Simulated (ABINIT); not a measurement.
The system is HgS.

```
CELL_PARAMETERS angstrom
4.14500 0.00000 0.00000
-2.07250 3.58968 0.00000
0.00000 0.00000 9.49600
ATOMIC_POSITIONS crystal
Hg 0.28020 0.28020 0.00000
Hg 0.00000 0.71980 0.33333
Hg 0.71980 0.00000 0.66667
S 0.51110 0.51110 0.50000
S 0.00000 0.48890 0.83333
S 0.48890 0.00000 0.16667
```

Measurements of this composition are mostly on another form, of space group No. 152.

| Quantity | Value |
| --- | --- |
| Program | ABINIT 10.8.3 (patched build) |
| Task | relaxation of cell and atoms |
| Functional | LDA |
| Potentials or basis | JTH PAW LDA v2.0 |
| Cutoff | 544 eV |
| k mesh | 6 × 6 × 2 |
| Occupations | fermi-dirac, width 0.05 eV |
| Spin | no spin polarisation |

At the start: pressure -1.3 GPa; volume 23.55 Å³/atom.

**Question.** Where does the relaxation end?

**Answer.** Over 7 steps the energy falls by 11.9 meV/atom and the volume is 21.83 Å³/atom (-7.3 %); space group P3_221 (No. 154, to 0.05 Å).

Step by step:
```tsv
step	energy change (eV)	largest force (eV/Å)	pressure (GPa)	volume (Å³)
1	0.0000	0.1245	-1.34	141.29
2	-0.0051	0.1461	-1.11	140.72
3	-0.0378	0.1602	0.25	135.71
4	-0.0490	0.1159	0.27	133.74
5	-0.0612	0.0875	0.33	132.06
6	-0.0675	0.1310	-0.55	131.38
7	-0.0715	0.0222	0.05	130.99
```

Final structure:
```
Hg S
1.0
     4.03572    0.00000    0.00000
    -2.01786    3.49503    0.00000
     0.00000    0.00000    9.28698
Hg S
3 3
Direct
  0.31259 0.31259 0.00000
  0.00000 0.68741 0.33333
  0.68741 0.00000 0.66667
  0.47928 0.47928 0.50000
  0.00000 0.52072 0.83333
  0.52072 0.00000 0.16667
```

Run time: the LDA cell relaxation behind this (6 atoms in its input) took 15 min of wall time on one thread of Arm Neoverse V1. Command: `abinit run.abi > log 2>&1`. The host was shared, so the time is rough.
